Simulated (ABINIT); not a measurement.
# SnSe2 (P-3m1) in ABINIT: notebook, part 2 of 2

ABINIT 10.8.3 (patched build). Earlier steps stand in the parts before.

**4. Band structure, LDA-Teter**

run.abi

```
# Datasets: ground state, then fixed potential
ndtset 2

# Pseudopotentials
pp_dirpath "./"
pseudos "Sn.LDA_PW-JTH.xml, Se.LDA_PW-JTH.xml"

# Structure
acell 7.2017462609 7.2017462609 11.5953595007
rprim
     1.0000000000     0.0000000000     0.0000000000
    -0.5000000000     0.8660254038     0.0000000000
     0.0000000000     0.0000000000     1.0000000000
ntypat 2
znucl 50 34
natom 3
typat 1 2 2
xred
     0.0000000000     0.0000000000     0.0000000000
     0.6666666667     0.3333333333     0.7510000000
     0.3333333333     0.6666666667     0.2490000000

# Plane-wave basis
ecut 15.0
pawecutdg 30.0

# Exchange and correlation
ixc 1

# Bands and occupations
occopt 3
tsmear 0.00183747

# SCF cycle
nstep 100

# Output
iomode 3
prtwf 0
prteig 0
prtebands 0
enunit 1
prtden1 1
prtvha1 1
prtvclmb1 1
prtpot1 1

# Dataset 1
kptopt1 1
ngkpt1 8 8 5
nshiftk1 1
shiftk1 0.0 0.0 0.0
nband1 17
tolvrs1 1.0e-9

# Dataset 2: bands along G-M-K-G-A-L-H-A
iscf2 -2
getden2 1
nband2 21
nbdbuf2 2
tolwfr2 1.0e-12
kptopt2 -7
ndivsm2 5
prteig2 1
prtvol2 -3
kptbounds2
     0.0000000000     0.0000000000     0.0000000000
     0.5000000000     0.0000000000     0.0000000000
     0.3333333333     0.3333333333     0.0000000000
     0.0000000000     0.0000000000     0.0000000000
     0.0000000000     0.0000000000     0.5000000000
     0.5000000000     0.0000000000     0.5000000000
     0.3333333333     0.3333333333     0.5000000000
     0.0000000000     0.0000000000     0.5000000000
```

Potentials or basis: JTH PAW LDA v2.0.

Command:

```console
$ abinit run.abi > log 2>&1
```

run.abo:

```text
.Version 10.8.3 of ABINIT
 DATASET    1 : space group P-3 m 1 (#164); Bravais hP (primitive hexag.)
================================================================================
 Values of the parameters that define the memory need for DATASET  1.
     intxc =       0    ionmov =       0      iscf =      17    lmnmax =      18
     lnmax =       6     mgfft =      45  mpssoang =       3    mqgrid =    3001
     natom =       3  nloc_mem =       2    nspden =       1   nspinor =       1
    nsppol =       1      nsym =      12    n1xccc =       1    ntypat =       2
    occopt =       3   xclevel =       1
       mpw =        1460          nfft =       32805          nkpt =          40
 PAW method is used; the additional fine FFT grid is defined by:
   mgfftf=        60    nfftf =     77760
================================================================================
================================================================================

 DATASET    2 : space group P-3 m 1 (#164); Bravais hP (primitive hexag.)
================================================================================
 Values of the parameters that define the memory need for DATASET  2.
     intxc =       0    ionmov =       0      iscf =      -2    lmnmax =      18
     lnmax =       6     mgfft =      45  mpssoang =       3    mqgrid =    3001
     natom =       3  nloc_mem =       2    nspden =       1   nspinor =       1
    nsppol =       1      nsym =      12    n1xccc =       1    ntypat =       2
    occopt =       3   xclevel =       1
       mpw =        1466          nfft =       32805          nkpt =          56
 PAW method is used; the additional fine FFT grid is defined by:
   mgfftf=        60    nfftf =     77760
================================================================================
================================================================================

--------------------------------------------------------------------------------
------------- Echo of variables that govern the present computation ------------
--------------------------------------------------------------------------------
 -outvars: echo values of preprocessed input variables --------
            acell      7.2017462609E+00  7.2017462609E+00  1.1595359501E+01 Bohr
              amu      1.18710000E+02  7.89600000E+01
             ecut      1.50000000E+01 Hartree
[... 812 lines left out ...]
   6.22366    9.74992   10.67650   10.67650   11.07493
 kpt#   2, nband= 21, wtk=  1.00000, kpt=  0.0556  0.0000  0.0000 (reduced coord)
 -19.46947  -19.46668  -19.43098  -19.41381  -19.41284  -12.35944  -10.59177   -4.49388
   0.49239    0.78681    1.12611    1.40483    1.68593    2.89932    4.69708    6.08931
   6.29081    9.90278   10.19842   10.72027   11.04442
 kpt#   3, nband= 21, wtk=  1.00000, kpt=  0.1111  0.0000  0.0000 (reduced coord)
 -19.47415  -19.46325  -19.42827  -19.41605  -19.41228  -12.26671  -10.53128   -4.48201
  -0.29478    0.47555    0.64960    1.52226    1.68255    3.50509    5.11696    5.94392
   6.47156    9.48167   10.13294   10.81787   10.86964
 kpt#   4, nband= 21, wtk=  1.00000, kpt=  0.1667  0.0000  0.0000 (reduced coord)
 -19.48176  -19.45845  -19.42513  -19.41789  -19.41091  -12.11491  -10.43895   -4.49023
  -1.06792    0.08367    0.14026    1.57385    1.63522    3.86067    5.20542    6.37794
   6.70710    8.86998    9.87625   10.93523   11.09227
 kpt#   5, nband= 21, wtk=  1.00000, kpt=  0.2222  0.0000  0.0000 (reduced coord)
[... 193 lines left out ...]
  -0.58450   -0.15973    0.05774    0.84215    1.24871    3.96556    5.48793    6.70559
   6.85190    8.45762    9.86504   10.69894   10.90879
 kpt#  54, nband= 21, wtk=  1.00000, kpt=  0.0606  0.0606  0.5000 (reduced coord)
 -19.47332  -19.46403  -19.42863  -19.41595  -19.41246  -12.10853  -10.87089   -3.71436
  -0.40342    0.28783    0.40574    1.03210    1.39101    4.04045    5.10111    6.26958
   6.34967    8.93242    9.86942   10.36591   11.11898
 kpt#  55, nband= 21, wtk=  1.00000, kpt=  0.0303  0.0303  0.5000 (reduced coord)
 -19.46936  -19.46689  -19.43113  -19.41389  -19.41298  -12.19020  -10.93272   -3.61987
  -0.41702    0.68994    0.77029    1.28335    1.45352    4.02488    4.65244    6.01172
   6.03914    9.53881    9.77417   10.14748   10.91640
 kpt#  56, nband= 21, wtk=  1.00000, kpt=  0.0000  0.0000  0.5000 (reduced coord)
 -19.46794  -19.46794  -19.43196  -19.41308  -19.41308  -12.21765  -10.95390   -3.59029
  -0.43103    0.87235    0.87235    1.45585    1.45585    3.98542    4.42538    5.94542
   5.94542    9.71035   10.07549   10.07549   10.44476

== END DATASET(S) ==============================================================
================================================================================

 -outvars: echo values of variables after computation  --------
            acell      7.2017462609E+00  7.2017462609E+00  1.1595359501E+01 Bohr
           etotal1    -8.9247723128E+01
            fcart1    -9.9703419166E-29 -1.7269138768E-28 -0.0000000000E+00
                       3.4896196708E-28  8.6345693840E-29 -9.5225070779E-03
                      -2.4925854791E-28  8.6345693840E-29  9.5225070779E-03
            rprim      1.0000000000E+00  0.0000000000E+00  0.0000000000E+00
                      -5.0000000000E-01  8.6602540380E-01  0.0000000000E+00
                       0.0000000000E+00  0.0000000000E+00  1.0000000000E+00
           strten1    -4.0973774609E-06 -4.0973777575E-06 -6.2770866981E-05
                       0.0000000000E+00  0.0000000000E+00  0.0000000000E+00
           xangst      0.0000000000E+00  0.0000000000E+00  0.0000000000E+00
                       1.9054999987E+00  1.1001409372E+00  4.6081359969E+00
                      -5.4052144433E-16  2.2002818744E+00  1.5278639990E+00
             xred      0.0000000000E+00  0.0000000000E+00  0.0000000000E+00
                       6.6666666667E-01  3.3333333333E-01  7.5100000000E-01
                       3.3333333333E-01  6.6666666667E-01  2.4900000000E-01
 Calculation completed.
```

Results:

- Free energy: -2428.5543 eV
- Largest force: 0.490 eV/Å
- Band gap on the k mesh: 0.67 eV, indirect (least direct gap 0.88 eV)
- Valence electrons inside the program's atomic spheres: Sn 11.96; Se 3.94

Forces on the atoms (eV/Å):
```
Sn   0.000  0.000  0.000
Se   0.000  0.000 -0.490
Se   0.000  0.000  0.490
```

Levels at the corners of the path, in eV from the valence-band top:
```
point  band 9  band 10  band 11  band 12  band 13  band 14  band 15  band 16  band 17  band 18
    Γ   -0.75    -0.75    -0.41    -0.41    -0.05     0.83     2.75     4.51     4.51     8.04
    M   -4.55    -2.98    -2.74    -1.28    -0.33     1.01     3.59     5.30     5.35     7.13
    K   -3.77    -3.77    -3.42    -1.59    -1.59     1.24     6.51     6.51     7.08     7.23
    Γ   -0.75    -0.75    -0.41    -0.41    -0.05     0.83     2.75     4.51     4.51     8.04
    A   -2.14    -0.84    -0.84    -0.26    -0.26     2.27     2.71     4.23     4.23     8.00
    L   -5.01    -2.57    -2.05    -0.90    -0.73     0.70     4.06     4.67     5.77     6.23
    H   -4.29    -4.29    -3.80    -0.40    -0.40     2.40     4.56     4.56     6.06     8.00
    A   -2.14    -0.84    -0.84    -0.26    -0.26     2.27     2.71     4.23     4.23     8.00
```

Caveat: spin-orbit coupling is left out, which moves the levels of the heavy elements; an odd mesh through Γ misses points on the zone boundary, where band edges often lie.

**5. Band structure, RPBE**

Changes to run.abi since step 4:

```diff
@@ -5,6 +5,6 @@
 pp_dirpath "./"
-pseudos "Sn.LDA_PW-JTH.xml, Se.LDA_PW-JTH.xml"
+pseudos "Sn.GGA_PBE-JTH_sp.xml, Se.GGA_PBE-JTH.xml"
 
 # Structure
-acell 7.2017462609 7.2017462609 11.5953595007
+acell 3.811 3.811 6.136 Angstrom
 rprim
@@ -27,3 +27,3 @@
 # Exchange and correlation
-ixc 1
+ixc 15
 
@@ -31,3 +31,3 @@
 occopt 3
-tsmear 0.00183747
+tsmear 0.05 eV
 
@@ -43,5 +43,2 @@
 prtden1 1
-prtvha1 1
-prtvclmb1 1
-prtpot1 1
 
@@ -52,3 +49,3 @@
 shiftk1 0.0 0.0 0.0
-nband1 17
+nband1 12
 tolvrs1 1.0e-9
@@ -58,3 +55,3 @@
 getden2 1
-nband2 21
+nband2 16
 nbdbuf2 2
@@ -64,3 +61,2 @@
 prteig2 1
-prtvol2 -3
 kptbounds2
```

Potentials or basis: JTH PAW PBE v2.0 sp.

Command:

```console
$ abinit run.abi > log 2>&1
```

The run converged. Its results:

```yaml
Free_energy: -616.9708 eV
Largest_force: 0.869 eV/Å
Band_gap_on_the_k_mesh: 0.84 eV, indirect (least direct gap 1.19 eV)
Valence_electrons_inside_the_program's_atomic_spheres: Sn 2.50; Se 3.95
```

Forces in eV/Å, atoms in the order of the input:
```
Sn   0.000  0.000  0.000
Se   0.000  0.000 -0.869
Se   0.000  0.000  0.869
```

Levels at the corners of the path, in eV from the valence-band top:
```csv
point,band 6,band 7,band 8,band 9,band 10,band 11
Γ,-0.47,-0.47,-0.04,1.15,3.03,4.65
M,-2.71,-1.23,-0.38,1.13,3.87,5.49
K,-3.39,-1.56,-1.56,1.44,6.68,6.68
Γ,-0.47,-0.47,-0.04,1.15,3.03,4.65
A,-0.81,-0.32,-0.32,2.44,2.99,4.37
L,-2.04,-0.89,-0.76,0.86,4.38,4.89
H,-3.75,-0.43,-0.43,2.53,4.80,4.80
A,-0.81,-0.32,-0.32,2.44,2.99,4.37
```

Caveat: the PAW data sets were made with another functional, which shifts forces and pressure a little; spin-orbit coupling is left out, which moves the levels of the heavy elements; this set keeps more shells in the core, which shifts pressures and gaps; an odd mesh through Γ misses points on the zone boundary, where band edges often lie.

**6. Summary**

```tsv
level	potentials or basis	gap on the mesh (eV)	largest force (eV/Å)
rPW86PBE	JTH PAW PBE v2.0	0.77	1.16
BLYP	JTH PAW PBE v2.0	0.79	1.06
LDA-Teter	JTH PAW LDA v2.0	0.67	0.49
RPBE	JTH PAW PBE v2.0 sp	0.84	0.87
```

Alike in all rows: task band structure; no spin polarisation; cell as given; k mesh 8 × 8 × 5; cutoff (eV) 408; smearing fermi-dirac 0.05 eV.

Caveats: spin-orbit coupling is left out, which moves the levels of the heavy elements; an odd mesh through Γ misses points on the zone boundary, where band edges often lie; the PAW data sets were made with another functional, which shifts forces and pressure a little (some runs); this set keeps more shells in the core, which shifts pressures and gaps (some runs).

Absolute energies hang on the potentials; compare differences alone.
